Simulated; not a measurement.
GdGa2 (P6/mmm); U = 5 eV on Gd f.

```xyz
3
Lattice="4.2230 0.0000 0.0000 -2.1115 3.6572 0.0000 0.0000 0.0000 4.1370" Properties=species:S:1:pos:R:3 pbc="T T T"
Gd    0.0000    0.0000    0.0000
Ga    0.0000    2.4382    2.0685
Ga    2.1115    1.2191    2.0685
```

The geometry is a structure as deposited in COD, held fixed and not relaxed.

Settings: PBE, 7×7×6 k mesh, Fermi–Dirac smearing of 0.03 eV. LAPW is all-electron LAPW. Site moments are integrated in spheres about the atoms. Start moments (μB): Gd1 7. DFT+U (Dudarev's form): U = 5.0 eV on Gd f.

The self-consistent cycle went as follows.

```
iteration  Harris–Foulkes energy less the last (meV)  density residual (eV)  M (μB)  ∫|m| (μB)
        1                                    -65.760                2.9e-01  7.2076     7.2602
        2                                     -8.237                2.8e-01  7.2128     7.2726
        3                                    -16.078                1.5e-01  7.2316     7.3040
        4                                     -6.109                2.8e-02  7.2511     7.3424
        5                                     -1.089                7.0e-04  7.2576     7.3585
        6                                     -0.170                1.2e-04  7.2585     7.3603
        7                                      0.000                5.7e-05  7.2585     7.3605
        8                                     -0.001                3.2e-06  7.2584     7.3603
        9                                      0.000                2.2e-07  7.2584     7.3603
       10                                      0.000                1.4e-08  7.2584     7.3602
```

Site moments (μB): Gd1 7.10, Ga2 -0.02, Ga3 -0.02. Cell moment 7.26 μB.

Spin–orbit coupling is left out although heavy atoms are present. With open f shells a run can end in a state that isn't the lowest. None of this fixes the real material's magnetic order: only patterns that fit the cell were computed, without spin fluctuations and on one mesh and smearing, with a functional that can overstate moments.

Timing: the run behind this (3 atoms in its input) took 13 s of wall time on 2 threads of AMD EPYC 9R45 (Zen 5), with a peak memory of 0.76 GiB. The command was `dft run input.yaml --threads 2 --pin off --max-ram 6144MiB --backend cpu --events-out ev --progress --plain --runs-dir out`. The host was shared, so the time is rough. The program was a development build.
